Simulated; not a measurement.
# LaRhGe3 (I4mm): equation of state

The task here is to estimate one member of a computed series from the others.

Program: an electronic-structure code. Level of theory: DFT PBE, scalar-relativistic, plane waves, PAW. These are calculated values, not measurements.

## The starting structure

Symmetry: I4mm, No. 107, tetragonal system. The conventional cell has a = 4.461 Å, b = 4.461 Å, c = 10.162 Å, α = 90.00°, β = 90.00°, γ = 90.00°. La (site symmetry 4mm) is surrounded by 12 Ge at 3.25 to 3.48 Å and 5 Rh at 3.46 to 3.55 Å. Ge (site symmetry 2mm) is surrounded by 2 Rh at 2.46 Å and 2 Ge at 2.75 Å. Ge (site symmetry 4mm) is surrounded by 1 Rh at 2.42 Å and 4 Ge at 2.75 Å. Rh (site symmetry 4mm) is surrounded by 5 Ge at 2.42 to 2.46 Å.

Structure file:

```xyz
5
Lattice="-2.2307 2.2307 5.0812 2.2307 -2.2307 5.0812 2.2307 2.2307 -5.0812" Properties=species:S:1:pos:R:3 pbc="T T T"
La    0.0000    0.0000    5.8833
Ge    2.2307    0.0000    3.4724
Ge    0.0000    2.2307    3.4724
Ge    0.0000    0.0000    0.0062
Rh    0.0000    0.0000    2.4273
```

This cell comes from an earlier session at PBE: 20.227 Å³/atom at -0.02 GPa, on a 12×12×12 mesh.

Volume factors to run: 0.980, 1.020, 0.960, 1.040.

Set-up of the first run:

Input file input.yaml:

```yaml
crystal:
  lattice:
    - [-2.2157317381, 2.2157317381, 5.047058868]
    - [2.2157317381, -2.2157317381, 5.047058868]
    - [2.2157317381, 2.2157317381, -5.047058868]
  atoms:
    - { symbol: La, position: [0.5789374136, 0.5789374136, 0.0] }
    - { symbol: Ge, position: [0.3416960632, 0.8416960632, 0.5] }
    - { symbol: Ge, position: [0.8416960632, 0.3416960632, 0.5] }
    - { symbol: Ge, position: [0.0006058744, 0.0006058744, 0.0] }
    - { symbol: Rh, position: [0.2388571555, 0.2388571555, 0.0] }
basis:
  ecutwfc: 420
  ecutrho_ratio: 4
kpoints:
  mp_grid: { grid: [12, 12, 12] }
hamiltonian:
  xc: pbe
scf:
  occupations: { method: gaussian, width: 0.05 }
output:
  forces: true
  stress: true
  eigenvalues: true
relax:
  f_tol: 0.01
  max_steps: 40
  cell: { stress_tol: 0.1, fix: [volume] }
```

On the command line:

```bash
dft run input.yaml --threads 2 --pin off --max-ram 5120MiB --backend cpu --events-out ev --progress --plain --runs-dir out
```

Among the steps run: At 0.980 of the relaxed volume; At 1.020 of the relaxed volume; Volume × 0.960; Scaling the volume by 1.040.

One of the session's tables, all rows but one given; the rest of the session is left out.

It belongs to the step «The fit». 

```
volume (Å³/atom)  energy (meV/atom)  pressure (GPa)
          19.418              10.37            4.31
          19.823                  ?               ?
          20.227               0.00           -0.02
          20.632               2.43           -1.86
          21.036               9.20           -3.48
```

Q: Estimate the row for volume (Å³/atom) = 19.823 from the others.

Worked estimate for «energy (meV/atom)». A straight line through the neighbours (19.418, 10.37) and (20.227, 0.00) gives 10.37 + (0.00 − 10.37) × (19.823 − 19.418) / (20.227 − 19.418) = 5.18; a parabola fitted to 3 rows on both sides gives 2.64.

The run gave: energy (meV/atom): 2.45; pressure (GPa): 2.01. In «energy (meV/atom)» the line misses by +2.73 and the parabola by +0.19.

Wall-clock times with 5 atoms in the input, where recorded: PBE fixed-volume relaxation (4 runs), 98 s to 1.9 min each; PBE single point, 3.4 min. They ran on 2 threads of Arm Neoverse V2. The times give a sense of scale, and aren't a controlled comparison. The hosts were shared, and the program was a development build.
